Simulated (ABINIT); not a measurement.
SrC2:

```
CELL_PARAMETERS angstrom
-2.05715 2.05715 3.38300
2.05715 -2.05715 3.38300
2.05715 2.05715 -3.38300
ATOMIC_POSITIONS crystal
Sr 0.00000 0.00000 0.00000
C 0.58800 0.58800 0.00000
C 0.41200 0.41200 0.00000
```

```yaml
Program: ABINIT 10.8.3 (patched build)
Task: single point
Functional: PBE
Potentials_or_basis: JTH PAW PBE v2.0
Cutoff: 517 eV
k_mesh: 9 × 9 × 9
Occupations: fermi-dirac, width 0.05 eV
Spin: no spin polarisation
```

On this cell: pressure 7.2 GPa; largest force 6.762 eV/Å; band gap on the k mesh 1.97 eV, indirect (least direct gap 2.73 eV).

The same run follows on a disturbed copy (atoms moved at random, drawn with an rms of 0.05 Å):

```xyz
3
Lattice="-2.0572 2.0572 3.3830 2.0572 -2.0572 3.3830 2.0572 2.0572 -3.3830" Properties=species:S:1:pos:R:3 pbc="T T T"
Sr   -0.0215    0.0150   -0.0216
C     0.0226    0.0450    3.9860
C     0.0310    0.0454    2.8114
```

Task: What changes?

Result: The energy moves by +43.6 meV/atom; pressure 9.1 GPa; largest force 8.791 eV/Å; band gap on the k mesh 2.03 eV, indirect (least direct gap 2.77 eV).

Forces on the atoms (eV/Å):
```
Sr   0.110  0.068  0.118
C   -0.103 -0.036  8.672
C   -0.007 -0.032 -8.791
```

Stress tensor (GPa, compression positive):
```
-0.17  0.07 -0.29
 0.07 -0.16 -0.03
-0.29 -0.03 27.71
```

Caveats: the atomic spheres overlap; an odd mesh through Γ misses points on the zone boundary, where band edges often lie; forces of over 1 eV/Å show positions far from the minimum, so gaps and moduli don't describe the material at rest (some runs).

Timing: of two timed runs behind this (PBE single point; inputs of 3 atoms), the shorter took 64 s of wall time and the longer 4.5 min, on one thread of Arm Neoverse V1. Launch command: `abinit run.abi > log 2>&1`. The hosts were shared, so the times are rough.
